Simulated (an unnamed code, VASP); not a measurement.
**GePt2: VASP beside the unnamed code**

```xyz
9
Lattice="6.7440 0.0000 0.0000 -3.3720 5.8405 0.0000 0.0000 0.0000 3.5410" Properties=species:S:1:pos:R:3 pbc="T T T"
Ge    3.3720    1.9468    0.0000
Ge    0.0000    3.8936    0.0000
Ge    0.0000    0.0000    1.7705
Pt    4.1935    0.0000    1.7705
Pt    1.2752    2.2088    1.7705
Pt   -2.0967    3.6317    1.7705
Pt   -0.9545    1.6533    0.0000
Pt    2.4175    4.1872    0.0000
Pt    1.9090    0.0000    0.0000
```

Alike in both runs: task relaxation of cell and atoms; functional PBE; k mesh 3 × 3 × 6; occupations gaussian, width 0.1 eV; no spin polarisation.

|  | VASP | unnamed code |
| --- | --- | --- |
| version | VASP 6.6.1 | unnamed code |
| potentials or method | VASP PAW PBE potentials, release 64 (Ge_d, Pt) | scalar-relativistic, plane waves, PAW |
| plane-wave cutoff (eV) | 600 | 420 |
| valence electrons in the cell | 102 | 150 |

The unnamed code gave:

```
gap on the k mesh at the Fermi level, each at its own relaxed structure (eV) : none
relaxed volume (Å³/atom)                                                     : 15.84
relaxed cell length with the largest relative difference (Å)                 : 3.486
energy change over the relaxation (meV/atom)                                 : -8
```

Question: Estimate VASP's values.

Answer: gap on the k mesh at the Fermi level, each at its own relaxed structure (eV): none; relaxed volume (Å³/atom): 15.86; relaxed cell length with the largest relative difference (Å): 3.488; energy change over the relaxation (meV/atom): -8.

A gap of «none» marks a metal or a gap that the smearing closes. The two sets of potentials don't hold the same shells in valence.

Spin-orbit coupling is left out, which matters for the levels of Pt.

Run times:

- unnamed code: 73 s of wall time on 1 thread of an Arm Neoverse V2, started by `dft run input.yaml --threads 1 --pin off --max-ram 2560MiB --backend cpu --events-out ev --progress --plain --runs-dir out`.

Each run was timed once on a shared host, so it is rough. The unnamed code's time covers its whole relaxation, of 5 steps. The unnamed code was a development build.
